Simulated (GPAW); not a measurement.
# Hf (P6_3/mmc) in GPAW: notebook

The runs below take Hf through relaxation of cell and atoms, single point, with BLYP, PBE.

Everything below comes from runs of GPAW 26.7.0. Logs are shortened: lines on timing, memory, paths and dates and some standing lists are left out, and cuts for length are marked. The log counts tension as positive stress, the text compression.

## 1. The structure

Symmetry: P6_3/mmc, No. 194, hexagonal system. The conventional cell has a = 3.197 Å, b = 3.197 Å, c = 5.058 Å, α = 90.00°, β = 90.00°, γ = 120.00°. Around Hf (site symmetry -6m2) lie 12 Hf at 3.13 to 3.20 Å.

## 2. Relaxation of cell and atoms, BLYP

The input, run.py:

```python
from ase import Atoms
from ase.filters import FrechetCellFilter
from ase.io import write
from ase.optimize import FIRE
from gpaw import GPAW, PW, setup_paths

setup_paths.insert(0, '.')

atoms = Atoms(['Hf', 'Hf'],
              cell=[[3.1967, 0.0, 0.0],
                    [-1.59835, 2.7684234083, 0.0],
                    [0.0, 0.0, 5.0578]],
              scaled_positions=[[0.6666666667, 0.3333333333, 0.75],
                                [0.3333333333, 0.6666666667, 0.25]],
              pbc=True)

calc = GPAW(mode=PW(600),
            xc='BLYP',
            kpts={'size': (10, 10, 5), 'gamma': True},
            occupations={'name': 'fermi-dirac', 'width': 0.05},
            nbands=24,
            convergence={'density': 1e-05, 'forces': 0.0001},
            eigensolver='davidson',
            maxiter=150,
            txt='gpaw.txt')
atoms.calc = calc
opt = FIRE(FrechetCellFilter(atoms), trajectory='relax.traj', logfile='-')
done = opt.run(fmax=0.02, steps=60)
calc.write('gs.gpw')
write('result.traj', atoms)
print('Converged:', done)
print('Cell:', atoms.cell.cellpar().round(4))
print('Volume:', round(atoms.get_volume(), 4))
print(atoms.get_scaled_positions().round(5))
```

Potentials or basis: PAW data sets generated in the run's folder for this functional, pw.

The run is started by

```bash
$ gpaw-setup -f BLYP Hf
$ OMP_NUM_THREADS=1 python run.py
```

gpaw.txt:

```text
__  _  _
 | _ |_)|_||  |
 |__||  | ||/\| - 26.7.0

Input parameters:
  mode=PW(ecut=600.0),
  convergence={'density': 1e-05, 'forces': 0.0001},
  eigensolver=Davidson(niter=2),
  kpts=MonkhorstPack(size=(10, 10, 5), gamma=True),
  maxiter=150,
  nbands=24,
  occupations=Occupations(name='fermi-dirac', width=0.05),
  xc=XC(name='BLYP')

Diagonalizing LCAO Hamiltonian
Converting LCAO to pw mode

           Hf

        Hf

Atoms  # Å, Bohr magnetons
|   | symbol |         x |        y |        z |    initial magnetic moments |
|---|--------|-----------|----------|----------|-----------------------------|
| 0 |     Hf |  1.598350 | 0.922808 | 3.793350 | ( 0.0000,  0.0000,  0.0000) |
| 1 |     Hf | -0.000000 | 1.845616 | 1.264450 | ( 0.0000,  0.0000,  0.0000) |

Unit cell  # Å
| periodic |         x |        y |        z |  lengths |     angles |
|----------|-----------|----------|----------|----------|------------|
|      yes |  3.196700 | 0.000000 | 0.000000 | 3.196700 |  90.000000 |
|      yes | -1.598350 | 2.768423 | 0.000000 | 3.196700 |  90.000000 |
|      yes |  0.000000 | 0.000000 | 5.057800 | 5.057800 | 120.000000 |

Number of symmetries: 12
Symmetry operations  # r_c * U_cc + t_c -> r_c
|    | kind |            matrix            |
|----|------|------------------------------|
|  0 |  σ   |  1, 1, 0,  0,-1, 0,  0, 0, 1 |
|  1 |  S6  |  1, 1, 0, -1, 0, 0,  0, 0,-1 |
|  2 |  E   |  1, 0, 0,  0, 1, 0,  0, 0, 1 |
|  3 |  C2  |  1, 0, 0, -1,-1, 0,  0, 0,-1 |
|  4 |  C2  |  0, 1, 0,  1, 0, 0,  0, 0,-1 |
|  5 |  C3  |  0, 1, 0, -1,-1, 0,  0, 0, 1 |
|  6 |  S6  |  0,-1, 0,  1, 1, 0,  0, 0,-1 |
|  7 |  σ   |  0,-1, 0, -1, 0, 0,  0, 0, 1 |
|  8 |  σ   | -1, 0, 0,  1, 1, 0,  0, 0, 1 |
|  9 |  i   | -1, 0, 0,  0,-1, 0,  0, 0,-1 |
| 10 |  C3  | -1,-1, 0,  1, 0, 0,  0, 0, 1 |
| 11 |  C2  | -1,-1, 0,  0, 1, 0,  0, 0,-1 |
[... 99 lines left out ...]
xc functional:
  name: BLYP with 2 nearest neighbor stencil

convergence criteria:
- Maximum integral of absolute [dens]ity change: 1e-05 electrons / valence electron
- Maximum change in the atomic [forces] across last 2 cycles: 0.0001 eV/Ang OR
Maximum error relative to the maximum force is below inf
- Maximum [total energy] change in last 3 cyles: 0.0005 eV / valence electron
- Maximum integral of absolute [eigenst]ate change: 4e-08 eV^2 / valence electron
maximum number of iterations: 150

SCF iterations
|iter     | |      energy | eigst |  dens |force |
|---------|-|-------------|-------|-------|------|
|iter:   1| |  -12.475707 | -0.16 |       |      |
|iter:   2| |  -12.469115 | -1.71 | -1.36 |      |
|iter:   3| |  -12.400052 | -1.60 | -1.38 |      |
|iter:   4| |  -12.401371 | -3.39 | -1.89 |      |
|iter:   5| |  -12.405471c| -3.65 | -2.16 |      |
|iter:   6| |  -12.405486c| -4.88 | -3.24 |      |
|iter:   7| |  -12.405493c| -5.93 | -3.67 |      |
|iter:   8| |  -12.405493c| -7.39 | -4.43 |      |
|iter:   9| |  -12.405493c| -8.55c| -5.08c|      |
|iter:  10| |  -12.405493c| -9.75c| -5.95c|-5.89c|

Converged in 10 steps
Energy contributions relative to reference atoms: (reference = -819822.127521)

Energy contributions:
  Kinetic:          17.496906
  Coulomb:         -16.249545
  Zero:             -0.985146
  External:          0.000000
  Xc:              -12.662391
  Entropy:          -0.010635
  Spinorbit:         0.000000
  ----------------------------
  Free energy:     -12.410811
  Extrapolated:    -12.405493

dipole moment: (-0.000013, -0.000023, -0.000042)  # |e|*Ang

Fermi level: 10.430
Eigenvalues  # (at kpt = [0.000, 0.000, 0.000])
| band index |      eig [eV] | occ [0-2] |
|------------|---------------|-----------|
|          0 |       -51.400 |     2.000 |
|        ... |               |           |
|          2 |       -20.747 |     2.000 |
|          3 |       -20.013 |     2.000 |
|          4 |       -20.013 |     2.000 |
|          5 |       -19.892 |     2.000 |
|          6 |       -19.887 |     2.000 |
|          7 |       -19.887 |     2.000 |
[... 31 lines left out ...]
           Hf

        Hf

Atoms  # Å, Bohr magnetons
|   | symbol |         x |        y |        z |    initial magnetic moments |
|---|--------|-----------|----------|----------|-----------------------------|
| 0 |     Hf |  1.602411 | 0.925152 | 3.802191 | ( 0.0000,  0.0000,  0.0000) |
| 1 |     Hf | -0.000000 | 1.850304 | 1.267397 | ( 0.0000,  0.0000,  0.0000) |

Unit cell  # Å
| periodic |         x |        y |        z |  lengths |     angles |
|----------|-----------|----------|----------|----------|------------|
|      yes |  3.204821 | 0.000000 | 0.000000 | 3.204821 |  90.000000 |
|      yes | -1.602411 | 2.775457 | 0.000000 | 3.204821 |  90.000000 |
|      yes |  0.000000 | 0.000000 | 5.069588 | 5.069588 | 120.000000 |

Number of symmetries: 12
Symmetry operations  # r_c * U_cc + t_c -> r_c
|    | kind |            matrix            |
|----|------|------------------------------|
|  0 |  σ   |  1, 1, 0,  0,-1, 0,  0, 0, 1 |
|  1 |  S6  |  1, 1, 0, -1, 0, 0,  0, 0,-1 |
|  2 |  E   |  1, 0, 0,  0, 1, 0,  0, 0, 1 |
|  3 |  C2  |  1, 0, 0, -1,-1, 0,  0, 0,-1 |
|  4 |  C2  |  0, 1, 0,  1, 0, 0,  0, 0,-1 |
|  5 |  C3  |  0, 1, 0, -1,-1, 0,  0, 0, 1 |
|  6 |  S6  |  0,-1, 0,  1, 1, 0,  0, 0,-1 |
|  7 |  σ   |  0,-1, 0, -1, 0, 0,  0, 0, 1 |
|  8 |  σ   | -1, 0, 0,  1, 1, 0,  0, 0, 1 |
|  9 |  i   | -1, 0, 0,  0,-1, 0,  0, 0,-1 |
| 10 |  C3  | -1,-1, 0,  1, 0, 0,  0, 0, 1 |
| 11 |  C2  | -1,-1, 0,  0, 1, 0,  0, 0,-1 |
[... 317 lines left out ...]
convergence criteria:
- Maximum integral of absolute [dens]ity change: 1e-05 electrons / valence electron
- Maximum change in the atomic [forces] across last 2 cycles: 0.0001 eV/Ang OR
Maximum error relative to the maximum force is below inf
- Maximum [total energy] change in last 3 cyles: 0.0005 eV / valence electron
- Maximum integral of absolute [eigenst]ate change: 4e-08 eV^2 / valence electron
maximum number of iterations: 150

SCF iterations
|iter     | |      energy | eigst |  dens |force |
|---------|-|-------------|-------|-------|------|
|iter:   1| |  -12.426044 |       |       |      |
|iter:   2| |  -12.424856 | -4.16 | -2.21 |      |
|iter:   3| |  -12.418777c| -3.01 | -2.24 |      |
|iter:   4| |  -12.418839c| -5.09 | -2.95 |      |
|iter:   5| |  -12.418995c| -5.58 | -3.26 |      |
|iter:   6| |  -12.418994c| -6.79 | -4.08 |      |
|iter:   7| |  -12.418994c| -8.12c| -5.13c|      |
|iter:   8| |  -12.418994c| -9.74c| -5.41c|-4.25c|

Converged in 8 steps
Energy contributions relative to reference atoms: (reference = -819822.127521)

Energy contributions:
  Kinetic:          14.221358
  Coulomb:         -13.572983
  Zero:             -0.982842
  External:          0.000000
  Xc:              -12.078892
  Entropy:          -0.011270
  Spinorbit:         0.000000
  ----------------------------
  Free energy:     -12.424629
  Extrapolated:    -12.418994

dipole moment: (-0.000013, -0.000023, -0.000042)  # |e|*Ang

Fermi level: 10.190
Eigenvalues  # (at kpt = [0.000, 0.000, 0.000])
| band index |      eig [eV] | occ [0-2] |
|------------|---------------|-----------|
|          0 |       -51.699 |     2.000 |
|        ... |               |           |
|          2 |       -21.006 |     2.000 |
|          3 |       -20.320 |     2.000 |
|          4 |       -20.320 |     2.000 |
|          5 |       -20.207 |     2.000 |
|          6 |       -20.201 |     2.000 |
|          7 |       -20.201 |     2.000 |
[... 382 lines left out ...]
convergence criteria:
- Maximum integral of absolute [dens]ity change: 1e-05 electrons / valence electron
- Maximum change in the atomic [forces] across last 2 cycles: 0.0001 eV/Ang OR
Maximum error relative to the maximum force is below inf
- Maximum [total energy] change in last 3 cyles: 0.0005 eV / valence electron
- Maximum integral of absolute [eigenst]ate change: 4e-08 eV^2 / valence electron
maximum number of iterations: 150

SCF iterations
|iter     | |      energy | eigst |  dens |force |
|---------|-|-------------|-------|-------|------|
|iter:   1| |  -12.420771 |       |       |      |
|iter:   2| |  -12.420770 | -7.57c| -4.00 |      |
|iter:   3| |  -12.420769c| -6.54 | -4.02 |      |
|iter:   4| |  -12.420769c| -8.69c| -4.63 |      |
|iter:   5| |  -12.420769c| -8.87c| -4.99 |      |
|iter:   6| |  -12.420769c|-10.66c| -5.98c|      |
|iter:   7| |  -12.420769c|-11.62c| -6.60c|-4.34c|

Converged in 7 steps
Energy contributions relative to reference atoms: (reference = -819822.127521)

Energy contributions:
  Kinetic:          11.792958
  Coulomb:         -11.583272
  Zero:             -0.980967
  External:          0.000000
  Xc:              -11.643611
  Entropy:          -0.011754
  Spinorbit:         0.000000
  ----------------------------
  Free energy:     -12.426646
  Extrapolated:    -12.420769

dipole moment: (-0.000013, -0.000023, -0.000042)  # |e|*Ang
[... 26 lines left out ...]
No gap
No difference between direct/indirect transitions

Stress tensor  # eV/Ang^3
|         x |         y |        z |
|-----------|-----------|----------|
|  0.001681 | -0.000000 | 0.000000 |
| -0.000000 |  0.001681 | 0.000000 |
|  0.000000 |  0.000000 | 0.003512 |

Forces  # eV/Ang
|       x |        y |        z |
|---------|----------|----------|
| 0.00000 | -0.00000 | -0.00002 |  # Hf   0
| 0.00000 | -0.00000 |  0.00002 |  # Hf   1

Interpolating wave functions to new cell

           Hf

        Hf

Atoms  # Å, Bohr magnetons
|   | symbol |         x |        y |        z |    initial magnetic moments |
|---|--------|-----------|----------|----------|-----------------------------|
| 0 |     Hf |  1.618261 | 0.934303 | 3.834776 | ( 0.0000,  0.0000,  0.0000) |
| 1 |     Hf | -0.000000 | 1.868607 | 1.278258 | ( 0.0000,  0.0000,  0.0000) |

Unit cell  # Å
| periodic |         x |         y |         z |  lengths |     angles |
|----------|-----------|-----------|-----------|----------|------------|
|      yes |  3.236522 |  0.000000 | -0.000000 | 3.236522 |  90.000000 |
|      yes | -1.618261 |  2.802910 | -0.000000 | 3.236522 |  90.000000 |
|      yes | -0.000000 | -0.000000 |  5.113034 | 5.113034 | 120.000000 |
[... 162 lines left out ...]
|          2 |       -21.197 |     2.000 |
|          3 |       -20.544 |     2.000 |
|          4 |       -20.544 |     2.000 |
|          5 |       -20.436 |     2.000 |
|          6 |       -20.431 |     2.000 |
|          7 |       -20.431 |     2.000 |
[... 8 lines left out ...]
|         16 |        12.457 |     0.000 |
|         17 |        12.457 |     0.000 |
|        ... |               |           |
|         23 |        24.529 |     0.000 |

No gap
No difference between direct/indirect transitions

Stress tensor  # eV/Ang^3
|        x |         y |        z |
|----------|-----------|----------|
| 0.001447 |  0.000000 | 0.000000 |
| 0.000000 |  0.001447 | 0.000000 |
| 0.000000 | -0.000000 | 0.003192 |

Forces  # eV/Ang
|        x |       y |        z |
|----------|---------|----------|
|  0.00000 | 0.00000 | -0.00000 |  # Hf   0
| -0.00000 | 0.00000 |  0.00000 |  # Hf   1

Interpolating wave functions to new cell

           Hf

        Hf

Atoms  # Å, Bohr magnetons
|   | symbol |         x |        y |        z |    initial magnetic moments |
|---|--------|-----------|----------|----------|-----------------------------|
| 0 |     Hf |  1.618030 | 0.934170 | 3.833620 | ( 0.0000,  0.0000,  0.0000) |
| 1 |     Hf | -0.000000 | 1.868341 | 1.277873 | ( 0.0000,  0.0000,  0.0000) |
[... 836 lines left out ...]
Stress tensor  # eV/Ang^3
|         x |         y |         z |
|-----------|-----------|-----------|
| -0.000246 | -0.000000 |  0.000000 |
| -0.000000 | -0.000246 | -0.000000 |
|  0.000000 | -0.000000 |  0.000754 |

Forces  # eV/Ang
|        x |        y |        z |
|----------|----------|----------|
|  0.00000 | -0.00000 | -0.00001 |  # Hf   0
| -0.00000 |  0.00000 |  0.00001 |  # Hf   1

# Writing to gs.gpw (mode='')
```

Wall time 3.9 min (1 thread of Arm Neoverse V1, shared host); peak memory 0.36 GiB.

Results:

- Free energy: -12.4269 eV
- Relaxed volume: 23.12 Å³/atom
- Relaxed cell: a = 3.234 Å, b = 3.234 Å, c = 5.105 Å, α = 90.00°, β = 90.00°, γ = 120.00°
- Space group after relaxing (to 0.05 Å): P6_3/mmc (No. 194)
- Energy gained by relaxing: 7.8 meV/atom
- Ionic steps: 10
- Pressure after relaxing: 0.0 GPa
- Band gap on the k mesh: none (metal or under the smearing width)

The path:
| step | energy change (eV) | largest force (eV/Å) | pressure (GPa) | volume (Å³) |
| --- | --- | --- | --- | --- |
| 1 | 0.0000 | 0.0000 | 3.53 | 44.76 |
| 2 | -0.0064 | 0.0000 | 2.69 | 45.09 |
| 3 | -0.0135 | 0.0000 | 1.25 | 45.69 |
| 4 | -0.0152 | 0.0000 | -0.39 | 46.41 |
| 5 | -0.0153 | 0.0000 | -0.37 | 46.40 |
| 6 | -0.0153 | 0.0000 | -0.33 | 46.38 |
| 7 | -0.0154 | 0.0000 | -0.26 | 46.36 |
| 8 | -0.0155 | 0.0000 | -0.19 | 46.32 |
| 9 | -0.0155 | 0.0000 | -0.10 | 46.28 |
| 10 | -0.0156 | 0.0000 | -0.01 | 46.24 |

Final structure:
```
CELL_PARAMETERS angstrom
3.23429 0.00000 0.00000
-1.61714 2.80097 0.00000
0.00000 0.00000 5.10472
ATOMIC_POSITIONS crystal
Hf 0.66667 0.33333 0.75000
Hf 0.33333 0.66667 0.25000
```

Caveat: the real-space grid changes only in steps as the cell moves. Spin-orbit coupling is left out, which matters for the levels of Hf.

## 3. Single point, PBE

The input, run.py:

```python
from ase import Atoms
from ase.dft.bandgap import bandgap
from ase.io import write
from ase.units import Bohr, GPa
from gpaw import GPAW, PW
from gpaw.elf import elf_from_dft_calculation

atoms = Atoms(['Hf', 'Hf'],
              cell=[[3.1967, 0.0, 0.0],
                    [-1.59835, 2.7684234083, 0.0],
                    [0.0, 0.0, 5.0578]],
              scaled_positions=[[0.6666666667, 0.3333333333, 0.75],
                                [0.3333333333, 0.6666666667, 0.25]],
              pbc=True)

calc = GPAW(mode=PW(600),
            xc='PBE',
            kpts={'size': (10, 10, 5), 'gamma': True},
            occupations={'name': 'methfessel-paxton', 'order': 0, 'width': 0.012},
            nbands=24,
            convergence={'density': 1e-05, 'energy': 1e-05},
            maxiter=150,
            txt='gpaw.txt')
atoms.calc = calc
energy = atoms.get_potential_energy()
forces = atoms.get_forces()
stress = atoms.get_stress()
calc.write('gs.gpw')
write('result.traj', atoms)
print(f'Energy: {energy:.6f} eV')
print('Forces (eV/A):')
print(forces.round(4))
print('Stress (GPa):', (stress / GPa).round(3))
print('Fermi level:', round(calc.get_fermi_level(), 4), 'eV')
print(f'Gap: {bandgap(calc)[0]:.4f} eV, direct: {bandgap(calc, direct=True)[0]:.4f} eV')

# fields on the real-space grid
write('density.cube', atoms, data=calc.get_pseudo_density() * Bohr**3)
write('potential.cube', atoms, data=calc.get_electrostatic_potential())
write('elf.cube', atoms, data=elf_from_dft_calculation(calc).data)
```

Potentials or basis: GPAW PAW data sets (gpaw-data 1.2.1), pw.

The run is started by

```bash
$ OMP_NUM_THREADS=1 python run.py
```

Wall time 31 s (1 thread of Arm Neoverse V1, shared host); peak memory 0.18 GiB.

Results (log left out):

| Property | Result |
| --- | --- |
| Free energy | -15.0308 eV |
| Pressure | 0.9 GPa |
| Band gap on the k mesh | none (metal or under the smearing width) |

Stress tensor (GPa, compression positive):
```
1.04 0.00 0.00
0.00 1.04 0.00
0.00 0.00 0.71
```

Levels at points of the mesh, in eV from the Fermi level:
| k point | band 8 | band 9 | band 10 | band 11 | band 12 | band 13 | band 14 | band 15 | band 16 | band 17 |
| --- | --- | --- | --- | --- | --- | --- | --- | --- | --- | --- |
| (0.00, 0.00, 0.00) | -30.23 | -7.33 | -3.67 | 0.62 | 1.20 | 1.20 | 1.47 | 2.01 | 2.01 | 2.65 |
| (0.50, 0.50, 0.00) | -30.31 | -3.32 | -2.73 | -2.21 | -0.81 | 0.81 | 0.88 | 1.68 | 5.88 | 6.39 |

Spin-orbit coupling is left out, which matters for the levels of Hf.
